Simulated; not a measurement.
Runs of the program on CaCl2. Symmetry: P4_2/mnm, No. 136, tetragonal system. The conventional cell has a = 6.405 Å, b = 6.405 Å, c = 4.184 Å, α = 90.00°, β = 90.00°, γ = 90.00°. Ca (site symmetry mmm) is surrounded by 6 Cl at 2.75 Å. Cl (site symmetry m2m) is surrounded by 3 Ca at 2.75 Å. The cell comes from a database or a generator and needn't be the stable form of this composition.

| task | level | cell | k mesh | cutoff (eV) | smearing | gap on the mesh (eV) | pressure (GPa) | relaxed volume (Å³/atom) |
| --- | --- | --- | --- | --- | --- | --- | --- | --- |
| relaxation of cell and atoms | LDA | relaxed | 4 × 4 × 7 | 420 | fermi-dirac 0.05 eV | (b) | 0.0 | 26.37 |
| phonons | PBE | as given | 4 × 4 × 6 | 420 | fixed | 5.34 | - | - |
| relaxation of cell and atoms | r2SCAN | relaxed | 4 × 4 × 7 | 500 | fermi-dirac 0.05 eV | 5.92 | 0.0 | 28.45 |
| relaxation of cell and atoms | PBEsol | relaxed | 4 × 4 × 7 | 420 | fermi-dirac 0.05 eV | 5.24 | 0.0 | (a) |
| Born charges and dielectric tensor | PBE | as given | 4 × 4 × 6 | 420 | fixed | 5.34 | - | - |

Alike in all rows: potentials or basis built-in PAW; no spin polarisation.

Question: Estimate the missing entries.

Answer: (a) 27.73; (b) 5.06.

Caveats: odd divisions of the mesh miss points on the zone boundary, where band edges often lie, so the gap on the mesh can be too wide (some runs); the plane-wave basis is chosen anew once the cell has moved, so the energies of steps on either side of that aren't comparable (some runs); the PAW data sets come from PBE, with cores solved anew for the run's functional, which leaves a small shift of forces and pressure (some runs); some modes are imaginary (some runs).

A k mesh can miss the band edges.

Cost: 5 timed runs behind this took 54 s to 6 min of wall time each (median 76 s), on 2 threads of Intel Xeon at 2.5 GHz (Skylake/Cascade Lake). Among them: PBEsol cell relaxation (6 atoms), 54 s; LDA cell relaxation (6 atoms), 66 s; r2SCAN cell relaxation (6 atoms), 76 s; PBE phonon run, 6 min. Launch command: `dft run input.yaml --threads 2 --pin off --max-ram 5632MiB --backend cpu --events-out ev --progress --plain --runs-dir out`. Each time covers all that its run computed. The hosts were shared with other jobs. The program was a development build.
